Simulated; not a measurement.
A relaxation computed with an electronic-structure code, from input to last step.

```yaml
crystal:
  lattice:
    - [11.7, 0.0, 0.0]
    - [0.0, 9.3, 0.0]
    - [0.0, 0.0, 5.0735057919]
  atoms:
    - { symbol: Mg, position: [0.3861713444, 0.5, 0.0], spin: 0.5 }
    - { symbol: Te, position: [0.3861713444, 0.5, 0.5], spin: 0.5 }
    - { symbol: Te, position: [0.6138286556, 0.5, 0.0], spin: 0.5 }
    - { symbol: Mg, position: [0.6138286556, 0.5, 0.5], spin: 0.5 }
basis:
  ecutwfc: 420
kpoints:
  mp_grid: { grid: [1, 1, 13] }
hamiltonian:
  xc: pbe
scf:
  occupations: { method: gaussian, width: 0.05 }
output:
  forces: true
  stress: true
  eigenvalues: true
  populations: true
  write_density: true
  write_potential: true
  elf: true
  volumetric_format: npy
magnetization:
  spin_polarized: true
relax:
  adjacent_minimum: "off"
  f_tol: 0.01
  max_steps: 45
  cell: { fix: [a, b, alpha, beta, gamma], stress_tol: 0.03 }
```

```bash
dft run input.yaml --threads 2 --pin off --max-ram 5120MiB --backend cpu --events-out ev --progress --plain --runs-dir out
```

The calculation used DFT PBE, scalar-relativistic, plane waves, PAW.

Of 10 frames 10 are shown, positions in Å and forces in eV/Å; the SCF threshold varies from step to step. Steps run on the plane waves of an earlier cell, with a Pulay correction in the pressure. The basis is chosen afresh for the last frame, the zero of the energies, and can be on the way; energy and pressure step there, also at an unchanged geometry.

```xyz
4
Lattice="11.7000 0.0000 0.0000 0.0000 9.3000 0.0000 0.0000 0.0000 5.0735" Properties=species:S:1:pos:R:3:forces:R:3 pbc="T T T" step=1 free_energy_over_end_meV_per_atom=293.17 pressure_GPa=1.55
Mg    4.5182    4.6500    0.0000   -0.2550    0.0000    0.0000
Te    4.5182    4.6500    2.5368   -1.4990    0.0000    0.0000
Te    7.1818    4.6500    0.0000    1.4990    0.0000    0.0000
Mg    7.1818    4.6500    2.5368    0.2550    0.0000    0.0000
4
Lattice="11.7000 0.0000 0.0000 0.0000 9.3000 0.0000 0.0000 0.0000 5.1960" Properties=species:S:1:pos:R:3:forces:R:3 pbc="T T T" step=2 free_energy_over_end_meV_per_atom=158.34 pressure_GPa=0.39
Mg    4.5277    4.6500    0.0000    0.5860    0.0000    0.0000
Te    4.3233    4.6500    2.5980   -0.3930    0.0000    0.0000
Te    7.3767    4.6500    0.0000    0.3930    0.0000    0.0000
Mg    7.1723    4.6500    2.5980   -0.5860    0.0000    0.0000
4
Lattice="11.7000 0.0000 0.0000 0.0000 9.3000 0.0000 0.0000 0.0000 5.2267" Properties=species:S:1:pos:R:3:forces:R:3 pbc="T T T" step=3 free_energy_over_end_meV_per_atom=67.97 pressure_GPa=-0.03
Mg    4.7226    4.6500    0.0000    0.5620    0.0000    0.0000
Te    4.1453    4.6500    2.6133   -0.2130    0.0000    0.0000
Te    7.5547    4.6500    0.0000    0.2130    0.0000    0.0000
Mg    6.9774    4.6500    2.6133   -0.5620    0.0000    0.0000
4
Lattice="11.7000 0.0000 0.0000 0.0000 9.3000 0.0000 0.0000 0.0000 5.1937" Properties=species:S:1:pos:R:3:forces:R:3 pbc="T T T" step=4 free_energy_over_end_meV_per_atom=18.67 pressure_GPa=-0.25
Mg    4.9130    4.6500    0.0000    0.1560    0.0000    0.0000
Te    3.9990    4.6500    2.5968   -0.0300    0.0000    0.0000
Te    7.7010    4.6500    0.0000    0.0300    0.0000    0.0000
Mg    6.7870    4.6500    2.5968   -0.1560    0.0000    0.0000
4
Lattice="11.7000 0.0000 0.0000 0.0000 9.3000 0.0000 0.0000 0.0000 5.1041" Properties=species:S:1:pos:R:3:forces:R:3 pbc="T T T" step=5 free_energy_over_end_meV_per_atom=11.99 pressure_GPa=-0.32
Mg    5.0235    4.6500    0.0000   -0.1800    0.0000    0.0000
Te    3.8891    4.6500    2.5520    0.2420    0.0000    0.0000
Te    7.8109    4.6500    0.0000   -0.2420    0.0000    0.0000
Mg    6.6765    4.6500    2.5520    0.1800    0.0000    0.0000
4
Lattice="11.7000 0.0000 0.0000 0.0000 9.3000 0.0000 0.0000 0.0000 5.0816" Properties=species:S:1:pos:R:3:forces:R:3 pbc="T T T" step=6 free_energy_over_end_meV_per_atom=4.74 pressure_GPa=-0.19
Mg    4.9881    4.6500    0.0000   -0.0450    0.0000    0.0000
Te    3.9231    4.6500    2.5408    0.0700    0.0000    0.0000
Te    7.7769    4.6500    0.0000   -0.0700    0.0000    0.0000
Mg    6.7119    4.6500    2.5408    0.0450    0.0000    0.0000
4
Lattice="11.7000 0.0000 0.0000 0.0000 9.3000 0.0000 0.0000 0.0000 4.9738" Properties=species:S:1:pos:R:3:forces:R:3 pbc="T T T" step=7 free_energy_over_end_meV_per_atom=0.05 pressure_GPa=-0.03
Mg    4.9906    4.6500    0.0000    0.0120    0.0000    0.0000
Te    3.8955    4.6500    2.4869    0.0480    0.0000    0.0000
Te    7.8045    4.6500    0.0000   -0.0480    0.0000    0.0000
Mg    6.7094    4.6500    2.4869   -0.0120    0.0000    0.0000
4
Lattice="11.7000 0.0000 0.0000 0.0000 9.3000 0.0000 0.0000 0.0000 4.9726" Properties=species:S:1:pos:R:3:forces:R:3 pbc="T T T" step=8 free_energy_over_end_meV_per_atom=-0.01 pressure_GPa=0.03
Mg    4.9951    4.6500    0.0000   -0.0240    0.0000    0.0000
Te    3.9072    4.6500    2.4863   -0.0260    0.0000    0.0000
Te    7.7928    4.6500    0.0000    0.0260    0.0000    0.0000
Mg    6.7049    4.6500    2.4863    0.0240    0.0000    0.0000
4
Lattice="11.7000 0.0000 0.0000 0.0000 9.3000 0.0000 0.0000 0.0000 4.9723" Properties=species:S:1:pos:R:3:forces:R:3 pbc="T T T" step=9 free_energy_over_end_meV_per_atom=-0.05 pressure_GPa=0.01
Mg    4.9916    4.6500    0.0000   -0.0010    0.0000    0.0000
Te    3.9034    4.6500    2.4862    0.0000    0.0000    0.0000
Te    7.7966    4.6500    0.0000    0.0000    0.0000    0.0000
Mg    6.7084    4.6500    2.4862    0.0010    0.0000    0.0000
4
Lattice="11.7000 0.0000 0.0000 0.0000 9.3000 0.0000 0.0000 0.0000 4.9723" Properties=species:S:1:pos:R:3:forces:R:3 pbc="T T T" step=10 free_energy_over_end_meV_per_atom=0.00 pressure_GPa=0.01
Mg    4.9916    4.6500    0.0000   -0.0010    0.0000    0.0000
Te    3.9034    4.6500    2.4862    0.0000    0.0000    0.0000
Te    7.7966    4.6500    0.0000    0.0000    0.0000    0.0000
Mg    6.7084    4.6500    2.4862    0.0010    0.0000    0.0000
```

Time: 2.1 min on 2 threads of Arm Neoverse V1, with other jobs on the host, peak memory 0.84 GiB.

Spin-orbit coupling is left out, which matters for the bands of heavy elements.